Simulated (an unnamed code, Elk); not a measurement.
## Core levels of RbBr

```
Rb Br
1.0
     0.00000    3.42750    3.42750
     3.42750    0.00000    3.42750
     3.42750    3.42750    0.00000
Rb Br
1 1
Direct
  0.00000 0.00000 0.00000
  0.50000 0.50000 0.50000
```

Atom numbers follow the list: Rb1, Br2.

The cell is COD entry 1010048, as deposited and not checked against the literature; nothing was relaxed. It is an old determination, and later ones may differ.

Method: DFT, PBE, all-electron APW+lo, Dirac cores, scalar-relativistic bands (Elk 11.2.3 with local patches).

Settings: a Γ-centred 7×7×7 k mesh, Fermi–Dirac smearing of 0.0136 eV, R·Kmax = 8 on the mean sphere radius, lmax = 10, no spin polarisation; local orbitals for empty d or f shells were added to the species files; the unnamed code's LAPW agrees with Elk's plain run of this crystal within 0.15 eV in the gap (where the two part, Elk's levels and gaps are left out).

Levels are Kohn–Sham eigenvalues in eV below the valence-band top. Cores are solved by the Dirac equation on point nuclei, without Breit or QED terms; the bands are scalar-relativistic. These are initial-state values: measured binding energies are usually larger (except deep s levels of the heaviest atoms), while splittings and shifts carry over better.

Rb1 (sphere radius 2.60 bohr, 35.40 e inside): 1s 15020.6, 2s 1999.65, 2p1/2 1812.92, 2p3/2 1752.13, 3s 290.33, 3p1/2 223.44, 3p3/2 214.31, 3d3/2 97.30, 3d5/2 95.75

(1) List the core levels of Br2.

(2) What are the spin–orbit splittings of the core shells of Rb1?

Results:

(1) 1s 13305.0, 2s 1723.74, 2p1/2 1551.37, 2p3/2 1503.86, 3s 229.39, 3p1/2 169.46, 3p3/2 162.63.

(2) 2p 60.8 eV, 3p 9.1 eV, 3d 1.5 eV.

Wall times with 2 atoms in the input: unnamed code, 5.3 s on one thread (processor not recorded). Some hosts were shared, so the times are rough. The unnamed code was a development build.
